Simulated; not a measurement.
**A crystal of composition GaH₆N₂F₃ at more than one level of theory**

Plane-wave PAW calculations, scalar-relativistic unless spin-orbit coupling is named; Γ-centred meshes, relaxations with the symmetry kept. Pressure is positive in compression. No spin polarisation at the first level.

Settings: cutoff 420 eV, Γ-centred mesh 6×6×4 on the computed 12-atom cell, Gaussian smearing of 0.02 eV; no spin polarisation.

Structure relaxed with PBE+D3(BJ):

Space group C2/m (No. 12). a = 9.571 Å, b = 4.028 Å, c = 6.971 Å, α = 90.00°, β = 131.33°, γ = 90.00°
| atom | site | symmetry | x | y | z |
| --- | --- | --- | --- | --- | --- |
| Ga | 2d | 2/m | 0.0000 | 0.5000 | 0.5000 |
| H | 4i | m | 0.6775 | 0.5000 | 0.0481 |
| H | 8j | 1 | 0.3380 | 0.7044 | 0.7606 |
| N | 4i | m | 0.7212 | 0.5000 | 0.2273 |
| F | 4i | m | 0.0193 | 0.5000 | 0.2419 |
| F | 2c | 2/m | 0.0000 | 0.0000 | 0.5000 |

```tsv
level	cell	cutoff (eV)	k mesh	primitive cell	V (Å³/atom)	P (GPa; residual where relaxed)	gap on mesh (eV)
PBE+D3(BJ)	relaxed	420	6×6×4	a = 5.19 Å, b = 5.19 Å, c = 6.97 Å, α = 127.49°, β = 127.49°, γ = 45.64°	8.4	0.00	5.35
HSE06	same cell	420	4×4×4	a = 5.19 Å, b = 5.19 Å, c = 6.97 Å, α = 127.49°, β = 127.49°, γ = 45.64°	8.4	-2.39	7.19
```

Cost: 2 runs of about 4.2 core-minutes in all, on Arm Neoverse V2 (shared hosts).